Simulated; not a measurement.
**CuAgS: reading a single point**

```
CELL_PARAMETERS angstrom
2.01056 3.27762 0.00000
2.01056 -3.27762 0.00000
0.00000 0.00000 -7.89264
ATOMIC_POSITIONS crystal
Cu 0.43280 0.56720 0.75140
Cu 0.56720 0.43280 0.25140
Ag 0.99500 0.00500 0.50000
Ag 0.00500 0.99500 0.00000
S 0.78590 0.21410 0.75160
S 0.21410 0.78590 0.25160
```

Level: RPBE, no spin polarisation; 420 eV; 8×8×4 Γ-centred mesh; fermi-dirac occupations (width 0.1 eV); the program, fixed geometry.

(1) Give the Bader charges.

(2) What does the stress say?

(3) What do density and ELF say about some of the short contacts?

(4) Is there a gap, and of what kind?

Origin: a database entry at a rescaled volume. Caveats: forces of this functional can be a tenth off on these datasets.

Results:

(1) Bader charges in e: Cu +0.42, Ag +0.32, S -0.74. In the mean Cu gives up most and S takes most.

(2) The pressure is 8.2 GPa (compression positive), so with the atoms held at these fractions the cell would first expand. The principal stresses 7.7, 8.1, 8.7 GPa differ, so its shape would change too.

(3) Cu–S at 2.23 Å: least valence density 0.58 e/Å³ and ELF 0.25 there. Ag–S at 2.41 Å: least valence density 0.52 e/Å³ and ELF 0.30 there. Both are smooth PAW fields, read partly inside the augmentation spheres.

(4) The gap is 0.63 eV, indirect (the least direct gap found is 0.90 eV).

Timing: the run behind this (6 atoms in its input) took 94 s of wall time on 2 threads of Arm Neoverse N1. The command was `dft run input.yaml --threads 2 --pin off --max-ram 2560MiB --backend cpu --events-out ev --progress --plain --runs-dir out`. The host was shared with other jobs. The program was a development build.
